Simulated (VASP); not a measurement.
Runs of VASP 6.6.1 on TiAu. It takes space group Pm-3m (No. 221, cubic). Conventional cell: a = 3.254 Å, b = 3.254 Å, c = 3.254 Å, α = 90.00°, β = 90.00°, γ = 90.00°. Ti (site symmetry m-3m) is surrounded by 8 Au at 2.82 Å. Around Au (site symmetry m-3m) lie 8 Ti at 2.82 Å. Measurements of this composition are mostly on another form, of space group No. 51.

```csv
task,cell,k mesh,cutoff (eV),gap on the mesh (eV),pressure (GPa)
single point,"biaxial strain in the a-b plane, c and atoms relaxed: -4.0 %",14 × 14 × 14,520,none,10.0
relaxation of cell and atoms,relaxed,14 × 14 × 14,600,none,0.0
single point,"Pm-3m, 16.66 Å³/atom",14 × 14 × 14,520,none,-0.2
single point,"Pm-3m, 17.23 Å³/atom",6 × 6 × 6,520,none,(a)
```

Alike in all rows: level PBEsol; potentials or basis VASP PAW PBE potentials, release 64 (Ti_sv, Au); no spin polarisation; smearing gaussian 0.1 eV.

Question: Estimate the missing entries.

Answer: (a) -5.0.

Caveats: the PAW data sets were made with another functional, which shifts forces and pressure a little.

A k mesh can miss the band edges, and the runs leave out spin-orbit coupling on Au.

A gap of «none» marks a metal or a gap under the smearing width.

Wall time of the runs with 2 atoms in the input: PBEsol single point (3 runs), 4.4 to 95 s each; PBEsol cell relaxation, 4.3 min. They ran on one MPI rank of Intel Xeon 6975P-C (Granite Rapids). Launch command: `mpirun -np 1 vasp_std > vasp.out`. This isn't a like-for-like benchmark. The hosts were shared, so the times are rough.
